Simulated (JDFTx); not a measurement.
Set up this calculation in JDFTx 1.7.0 (patched build), as the native input.

```yaml
Task: single point
Functional: PBE
Potentials_or_basis: PseudoDojo-SR-PBE-0.5-standard
Cutoff: 1333 eV
Density_cutoff: 10667 eV
k_mesh: 9 × 9 × 9
Occupations: fermi-dirac, width 0.05 eV
Spin: collinear spin, ferromagnetic start
Starting_moments: "[0.0, 1.0] μB"
Density_cutoff_over_wavefunction_cutoff: 8
Max_SCF_steps: 100
SCF_threshold_on_the_energy: 1e-09 Ha
Solver_of_the_electrons: scf
Further_solve_for_the_empty_bands: yes
```

The system is GaNi.

```
Ga Ni
1.0
     2.88600    0.00000    0.00000
     0.00000    2.88600    0.00000
     0.00000    0.00000    2.88600
Ga Ni
1 1
Direct
  0.00000 0.00000 0.00000
  0.50000 0.50000 0.50000
```

One way to write it, as run:

GaNi.in

```
lattice \
    5.4537495957     0.0000000000     0.0000000000 \
    0.0000000000     5.4537495957     0.0000000000 \
    0.0000000000     0.0000000000     5.4537495957
coords-type Lattice
ion Ga     0.0000000000     0.0000000000     0.0000000000 1
ion Ni     0.5000000000     0.5000000000     0.5000000000 1

ion-species pseudo/Ga.upf
ion-species pseudo/Ni.upf
elec-cutoff 49 392
elec-ex-corr gga-PBE
kpoint-folding 9 9 9
elec-smearing Fermi 0.0018374661
elec-n-bands 23
spintype z-spin
initial-magnetic-moments Ni 1
elec-initial-magnetization 1 no
electronic-SCF nIterations 100 energyDiffThreshold 1e-09
electronic-minimize nIterations 30 energyDiffThreshold 1e-7
converge-empty-states yes
forces-output-coords Cartesian

dump-name run.$VAR
dump End Ecomponents EigStats BandEigs Kpoints Forces Stress
```

Potentials or basis: PseudoDojo-SR-PBE-0.5-standard.

Command:

```sh
$ jdftx -c 1 -i GaNi.in -o GaNi.out
```

Results of the run:

The pressure is 5.9 GPa and the band gap on the k mesh is none (metal or under the smearing width). The net moment is 0.00 μB per cell, the absolute moment is 0.00 μB per cell and the loewdin charges are Ga -0.51; Ni +0.63 e.

Caveat: the atomic charges don't sum to the cell's charge.

Run time: 3.4 min on 1 thread of Intel(R) Xeon(R) Platinum 8259CL CPU @ 2.50GHz (Skylake/Cascade Lake), with other jobs on the host, peak memory 0.22 GiB.
